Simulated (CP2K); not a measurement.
Settings test, CP2K on MgTe

Simulated with CP2K 2026.2. This is a test of settings. The cell began as a database structure and was relaxed with r2SCAN in plane waves (unnamed code). All runs are without spin polarisation.

The symmetry is Fm-3m (No. 225, cubic); conventional cell a = 5.951 Å, 26.34 Å³ an atom. Mg is surrounded by 6 Te at 2.98 Å; Te is surrounded by 6 Mg at 2.98 Å.

The base run uses PBE in the SZV-MOLOPT-SR basis.

```
&GLOBAL
 PROJECT run
 RUN_TYPE ENERGY_FORCE
 PRINT_LEVEL LOW
&END GLOBAL
&FORCE_EVAL
 METHOD QS
 STRESS_TENSOR ANALYTICAL
 &DFT
  BASIS_SET_FILE_NAME BASIS_MOLOPT
  POTENTIAL_FILE_NAME GTH_POTENTIALS
  &QS
   EXTRAPOLATION USE_GUESS
  &END QS
  &MGRID
   CUTOFF 700
   REL_CUTOFF 50
  &END MGRID
  &XC
   &XC_FUNCTIONAL PBE
   &END XC_FUNCTIONAL
  &END XC
  &KPOINTS
   SCHEME MONKHORST-PACK 5 5 5
   SYMMETRY F
   FULL_GRID F
  &END KPOINTS
  &SCF
   ADDED_MOS 8
   EPS_SCF 1e-6
   MAX_SCF 80
   &DIAGONALIZATION
   &END DIAGONALIZATION
   &MIXING
    METHOD BROYDEN_MIXING
    ALPHA 0.3
   &END MIXING
   &SMEAR
    METHOD FERMI_DIRAC
    ELECTRONIC_TEMPERATURE [K] 232
   &END SMEAR
   &PRINT
    &ITERATION_INFO
    &END ITERATION_INFO
   &END PRINT
  &END SCF
  &PRINT
   &BAND_STRUCTURE
    FILE_NAME bands.bs
    ADDED_MOS 6
    &KPOINT_SET
     UNITS B_VECTOR
     SPECIAL_POINT 0.00000000 0.00000000 0.00000000
     NPOINTS 0
    &END KPOINT_SET
    &KPOINT_SET
     UNITS B_VECTOR
     SPECIAL_POINT 0.50000000 0.00000000 0.50000000
     NPOINTS 0
    &END KPOINT_SET
    &KPOINT_SET
     UNITS B_VECTOR
     SPECIAL_POINT 0.62500000 0.25000000 0.62500000
     NPOINTS 0
    &END KPOINT_SET
    &KPOINT_SET
     UNITS B_VECTOR
     SPECIAL_POINT 0.37500000 0.37500000 0.75000000
     NPOINTS 0
    &END KPOINT_SET
    &KPOINT_SET
     UNITS B_VECTOR
     SPECIAL_POINT 0.50000000 0.50000000 0.50000000
     NPOINTS 0
    &END KPOINT_SET
    &KPOINT_SET
     UNITS B_VECTOR
     SPECIAL_POINT 0.50000000 0.25000000 0.75000000
     NPOINTS 0
    &END KPOINT_SET
    &KPOINT_SET
     UNITS B_VECTOR
     SPECIAL_POINT -0.07031200 0.00000000 0.07031300
     NPOINTS 0
    &END KPOINT_SET
    &KPOINT_SET
     UNITS B_VECTOR
     SPECIAL_POINT 0.00000000 0.50000000 0.50000000
     NPOINTS 0
    &END KPOINT_SET
   &END BAND_STRUCTURE
  &END PRINT
 &END DFT
 &SUBSYS
  &CELL
   A 4.20787134 0.00000000 0.00000000
   B 2.10393567 3.64412347 0.00000000
   C 2.10393567 1.21470782 3.43571256
  &END CELL
  &COORD
   SCALED
   Mg 0.00000000 0.00000000 0.00000000
   Te 0.50000000 0.50000000 0.50000000
  &END COORD
  &KIND Mg
   BASIS_SET SZV-MOLOPT-SR-GTH
   POTENTIAL GTH-PBE
  &END KIND
  &KIND Te
   BASIS_SET SZV-MOLOPT-SR-GTH
   POTENTIAL GTH-PBE
  &END KIND
 &END SUBSYS
 &PRINT
  &STRESS_TENSOR
  &END STRESS_TENSOR
  &FORCES
  &END FORCES
 &END PRINT
&END FORCE_EVAL
```

Command: `cp2k.psmp -i run.inp`. It took 4.8 s on 2 threads of Arm Neoverse V2 (shared host), peak memory 0.34 GiB.

It converged with no gap (an overlap of 1.21 eV at the points read) and a pressure of 6.13 GPa (positive in compression). Pressures on CP2K's grid carry noise of some tenths of a GPa.

Each further run moved one setting: EPS_SCF (SCF threshold); REL_CUTOFF (grid cutoff relative to the Gaussians, in Ry); CUTOFF (density grid cutoff in Ry); KPOINTS (Monkhorst-Pack mesh); ALPHA (mixing weight); CHARGE (charge of the cell). Changes are from the base run, which isn't itself converged in every setting; energies of another Hamiltonian, functional, basis or charge aren't compared, and those at a high electronic temperature are mostly its entropy term. CP2K's gap is over the listed points.

```
                     setting  how it ended  gap change (eV)  energy change (meV/atom)  pressure change (GPa)  time (s)
              EPS_SCF = 1e-9     converged             0.00                       0.0                   0.00       5.5
             REL_CUTOFF = 30     converged             0.00                      -0.8                   0.04       4.4
                CUTOFF = 200     converged            -0.07                    1397.6                 -34.49       2.5
             KPOINTS = 4x4x4     converged             0.01                     -13.9                   0.06       4.1
                ALPHA = 0.05     converged             0.00                       0.0                   0.00       5.9
CHARGE = 1 (poor on purpose)     converged                –                         –                      –       4.4
```

EPS_SCF = 1e-9 changes nothing that matters here. REL_CUTOFF = 30 changes nothing that matters here. ALPHA = 0.05 changes nothing that matters here.

Spin-orbit coupling is left out.
